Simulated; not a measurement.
**AlSi15C16: frames of a relaxation, Al_Si, charge +0, atoms relaxed at the host's cell**

All numbers are calculated (PBEsol, collinear spin, no spin-orbit coupling; PAW set soft_2, 420 eV, k-mesh 2×2×2 shifted by half a step), not measured.

Positions in Å and forces in eV/Å; free energies count from the last frame.

```
32
Lattice="-4.357 4.357 -4.357 4.357 4.357 4.357 4.357 -4.357 -4.357" Properties=species:S:1:pos:R:3:forces:R:3 pbc="T T T" step=1 dE=0.439eV
Al    3.268   -1.089   -3.268    0.000    0.000    0.000
Si    5.446   -1.089   -1.089   -0.198   -0.088   -0.198
Si    1.089    1.089   -3.268    0.198   -0.198    0.088
Si    3.268    3.268   -3.268    0.000    0.000    0.000
Si    3.268    1.089   -1.089   -0.088   -0.198   -0.198
Si    1.089   -1.089   -5.446    0.198   -0.088    0.198
Si    5.446    1.089    1.089    0.198    0.198   -0.088
Si   -1.089    3.268   -3.268    0.000    0.000    0.000
Si    1.089    3.268   -1.089   -0.198    0.088    0.198
Si   -1.089    1.089   -5.446    0.088    0.198   -0.198
Si    1.089    1.089    1.089   -0.198    0.198    0.088
Si    3.268    3.268    1.089    0.000    0.000    0.000
Si    1.089   -1.089   -1.089    0.198    0.088   -0.198
Si   -1.089    5.446   -1.089    0.088   -0.198    0.198
Si    1.089    5.446    1.089   -0.198   -0.198   -0.088
Si   -1.089    1.089   -1.089   -0.088    0.198    0.198
C     2.178    0.000   -2.178   -1.370    1.370    1.370
C     4.357    0.000    0.000   -0.076   -0.076    0.035
C     0.000    2.178   -2.178   -0.076    0.076   -0.035
C     2.178    4.357   -2.178    0.076   -0.035   -0.076
C     2.178    2.178    0.000    0.035    0.076    0.076
C     0.000    0.000   -4.357   -0.035   -0.076    0.076
C     4.357    2.178    2.178   -0.035    0.076   -0.076
C    -2.178    4.357   -2.178    0.076   -0.076   -0.035
C     0.000    4.357    0.000    1.370    1.370   -1.370
C    -2.178    2.178   -4.357    0.076    0.076    0.035
C     4.357   -2.178   -2.178    1.370   -1.370    1.370
C     2.178    4.357    2.178    0.035   -0.076   -0.076
C     0.000    0.000    0.000   -0.076   -0.035    0.076
C     2.178    2.178   -4.357    0.076    0.035    0.076
C     4.357    2.178   -2.178   -0.076    0.035   -0.076
C     2.178   -2.178   -4.357   -1.370   -1.370   -1.370
```

```
32
Lattice="-4.357 4.357 -4.357 4.357 4.357 4.357 4.357 -4.357 -4.357" Properties=species:S:1:pos:R:3:forces:R:3 pbc="T T T" step=2 dE=0.104eV
Al    3.268   -1.089   -3.268    0.000    0.000    0.000
Si    5.451   -1.090   -1.084   -0.161   -0.082   -0.161
Si    1.084    1.094   -3.267    0.161   -0.161    0.082
Si    3.268    3.268   -3.268    0.000    0.000    0.000
Si    3.267    1.094   -1.084   -0.082   -0.161   -0.161
Si    1.084   -1.090   -5.451    0.161   -0.082    0.161
Si    5.441    1.084    1.089    0.161    0.161   -0.082
Si   -1.089    3.268   -3.268    0.000    0.000    0.000
Si    1.094    3.268   -1.094   -0.161    0.082    0.161
Si   -1.089    1.084   -5.441    0.082    0.161   -0.161
Si    1.094    1.084    1.090   -0.161    0.161    0.082
Si    3.268    3.268    1.089    0.000    0.000    0.000
Si    1.084   -1.089   -1.084    0.161    0.082   -0.161
Si   -1.089    5.451   -1.094    0.082   -0.161    0.161
Si    1.094    5.451    1.089   -0.161   -0.161   -0.082
Si   -1.090    1.084   -1.094   -0.082    0.161    0.161
C     2.149    0.029   -2.149   -0.631    0.631    0.631
C     4.353   -0.004   -0.001   -0.051   -0.051    0.034
C    -0.004    2.182   -2.178   -0.051    0.051   -0.034
C     2.182    4.357   -2.182    0.051   -0.034   -0.051
C     2.178    2.182    0.004    0.034    0.051    0.051
C     0.001   -0.004   -4.353   -0.034   -0.051    0.051
C     4.357    2.182    2.174   -0.034    0.051   -0.051
C    -2.174    4.353   -2.178    0.051   -0.051   -0.034
C     0.029    4.386   -0.029    0.631    0.631   -0.631
C    -2.174    2.182   -4.357    0.051    0.051    0.034
C     4.386   -2.208   -2.149    0.631   -0.631    0.631
C     2.178    4.353    2.174    0.034   -0.051   -0.051
C    -0.004    0.001    0.004   -0.051   -0.034    0.051
C     2.182    2.178   -4.353    0.051    0.034    0.051
C     4.353    2.178   -2.182   -0.051    0.034   -0.051
C     2.149   -2.208   -4.386   -0.631   -0.631   -0.631
```

```
32
Lattice="-4.357 4.357 -4.357 4.357 4.357 4.357 4.357 -4.357 -4.357" Properties=species:S:1:pos:R:3:forces:R:3 pbc="T T T" step=5 dE=0.000eV
Al    3.268   -1.089   -3.268    0.000    0.000    0.000
Si    5.451   -1.093   -1.084   -0.002   -0.001   -0.002
Si    1.084    1.095   -3.263    0.002   -0.002    0.001
Si    3.268    3.268   -3.268    0.000    0.000    0.000
Si    3.263    1.095   -1.084   -0.001   -0.002   -0.002
Si    1.084   -1.093   -5.451    0.002   -0.001    0.002
Si    5.441    1.084    1.085    0.002    0.002   -0.001
Si   -1.089    3.268   -3.268    0.000    0.000    0.000
Si    1.095    3.272   -1.095   -0.002    0.001    0.002
Si   -1.085    1.084   -5.441    0.001    0.002   -0.002
Si    1.095    1.084    1.093   -0.002    0.002    0.001
Si    3.268    3.268    1.089    0.000    0.000    0.000
Si    1.084   -1.085   -1.084    0.002    0.001   -0.002
Si   -1.085    5.451   -1.095    0.001   -0.002    0.002
Si    1.095    5.451    1.085   -0.002   -0.002   -0.001
Si   -1.093    1.084   -1.095   -0.001    0.002    0.002
C     2.122    0.057   -2.122    0.000    0.000    0.000
C     4.348   -0.009   -0.002    0.008    0.008    0.007
C    -0.009    2.187   -2.177    0.008   -0.008   -0.007
C     2.187    4.359   -2.187   -0.008   -0.007    0.008
C     2.177    2.187    0.009    0.007   -0.008   -0.008
C     0.002   -0.009   -4.348   -0.007    0.008   -0.008
C     4.359    2.187    2.170   -0.007   -0.008    0.008
C    -2.170    4.348   -2.177   -0.008    0.008   -0.007
C     0.057    4.413   -0.057    0.000    0.000    0.000
C    -2.170    2.187   -4.359   -0.008   -0.008    0.007
C     4.413   -2.235   -2.122    0.000    0.000    0.000
C     2.177    4.348    2.170    0.007    0.008    0.008
C    -0.009    0.002    0.009    0.008   -0.007   -0.008
C     2.187    2.177   -4.348   -0.008    0.007   -0.008
C     4.348    2.177   -2.187    0.008    0.007    0.008
C     2.122   -2.235   -4.413    0.000    0.000    0.000
```

Caveats: a carrier lies in a band of the host or at its edge, so the energy may hold band filling.

Cost: 5 timed runs behind this took 1.5 to 25 s of wall time each (median 2.8 s), on 8 threads of Arm Neoverse N1. For example: PBEsol cell relaxation (2 atoms), 1.7 s; PBEsol single point (32 atoms), 2.8 s; PBEsol phonon run, 5.1 s; PBEsol relaxation (32 atoms), 25 s. Launch command: `dft run input.yaml --threads 8 --pin off --max-ram 16384MiB --backend cpu --events-out ev --progress --plain --runs-dir out`. This isn't a like-for-like benchmark. The machines were shared, and the program was a development build.
